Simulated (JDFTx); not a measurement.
Here is a JDFTx 1.7.0 (patched build) calculation.

Contents of ZrO2.in:

```
lattice \
    0.0000000000     2.5450727058     2.5450727058 \
    2.5450727058     0.0000000000     2.5450727058 \
    2.5450727058     2.5450727058     0.0000000000
latt-scale 1.889726124626 1.889726124626 1.889726124626
coords-type Lattice
ion Zr     0.0000000000     0.0000000000     0.0000000000 1
ion O      0.7500000000     0.7500000000     0.7500000000 1
ion O      0.2500000000     0.2500000000     0.2500000000 1

ion-species pseudo/Zr.upf
ion-species pseudo/O.upf
elec-cutoff 42 336
elec-ex-corr lda-PW
kpoint-folding 9 9 9
elec-smearing Fermi 0.0018374661
elec-n-bands 18
electronic-SCF nIterations 100 energyDiffThreshold 1e-09
electronic-minimize nIterations 30 energyDiffThreshold 1e-7
forces-output-coords Cartesian
lattice-minimize nIterations 40 energyDiffThreshold 1e-6

dump-name run.$VAR
dump End Ecomponents EigStats BandEigs Kpoints Forces Stress
```

Potentials or basis: PseudoDojo-SR-LDA-0.4.1-standard.

Command:

```console
$ jdftx -c 1 -i ZrO2.in -o ZrO2.out
```

Question: Estimate the band gap on the k mesh.

Answer: 3.41 eV, indirect (least direct gap 3.91 eV).

Question: Predict the Loewdin charges.

Answer: Zr +1.42; O -0.67 e.

Question: What does it give for the relaxed cell?

Answer: a = 3.553 Å, b = 3.553 Å, c = 3.553 Å, α = 60.00°, β = 60.00°, γ = 60.00°.

The path:
```
step  energy change (eV)  largest force (eV/Å)  pressure (GPa)  volume (Å³)
   1              0.0000                0.0000           -9.80        32.97
   2             -0.0113                0.0000           -8.39        32.77
   3             -0.0400                0.0000            0.17        31.69
   4             -0.0400                0.0000            0.00        31.71
   5             -0.0400                0.0000            0.00        31.71
```

Caveat: an odd mesh through Γ misses points on the zone boundary, where band edges often lie.

Cost: the LDA cell relaxation behind this (3 atoms in its input) took 3.5 min of wall time on one thread of Arm Neoverse V1. The host was shared with other jobs, which can slow a run.
